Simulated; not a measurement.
Runs of the program on CaNi2. Symmetry: Fd-3m, No. 227, cubic system. The conventional cell has a = 7.125 Å, b = 7.125 Å, c = 7.125 Å, α = 90.00°, β = 90.00°, γ = 90.00°. Ni (site symmetry -3m) has 6 Ni at 2.52 Å as nearest neighbours. Around Ca (site symmetry -43m) lie 12 Ni at 2.95 Å and 4 Ca at 3.09 Å. The cell is a database's computed one.

```csv
task,level,cell,smearing,points for each segment of the path,gap on the mesh (eV),pressure (GPa),moment (μB),relaxed volume (Å³/atom)
band structure,LDA,as given,fermi-dirac 0.05 eV,14,none,-7.1,0.00,-
single point,PBE,as given,gaussian 0.011 eV,-,none,3.0,0.60,-
relaxation of cell and atoms,LDA,relaxed,fermi-dirac 0.05 eV,-,-,0.0,0.00,14.06
relaxation of cell and atoms,revPBE+D4,relaxed,fermi-dirac 0.05 eV,-,-,0.0,0.00,(b)
single point,PBE,as given,gaussian 0.012 eV,-,none,3.0,0.60,-
relaxation of cell and atoms,BLYP,relaxed,fermi-dirac 0.05 eV,-,none,0.0,0.00,16.20
band structure,RPBE,as given,fermi-dirac 0.05 eV,14,none,6.7,0.00,-
band structure,PBE,as given,fermi-dirac 0.05 eV,14,none,3.0,0.00,-
relaxation of cell and atoms,PBEsol,relaxed,fermi-dirac 0.05 eV,-,-,0.0,0.00,(a)
relaxation of cell and atoms,PBE,relaxed,fermi-dirac 0.05 eV,-,none,0.0,0.00,15.53
```

Alike in all rows: potentials or basis built-in PAW; spin collinear, ferromagnetic start; k mesh 7 × 7 × 7; cutoff (eV) 420.

Estimate the missing entries.

(a) 14.70; (b) 15.16.

Caveats: the starting moments weren't kept (some runs); the PAW data sets come from PBE, with cores solved anew for the run's functional, which leaves a small shift of forces and pressure (some runs); the plane-wave basis is chosen anew once the cell has moved, so the energies of steps on either side of that aren't comparable (some runs).

A gap of «none» marks a metal or a gap under the smearing width.

Run times: 10 timed runs behind this (inputs of 6 atoms) took 23 s to 2.1 min of wall time each (median 72 s), on 2 threads of Intel Xeon at 2.5 GHz (Skylake/Cascade Lake). Among them: PBE single point (2 runs), 23 to 26 s each; PBEsol cell relaxation, 67 s; revPBE+D4 cell relaxation, 70 s; LDA band structure, 77 s; LDA cell relaxation, 78 s; BLYP cell relaxation, 2.1 min. This isn't a like-for-like benchmark. The hosts were shared, and the program was a development build.
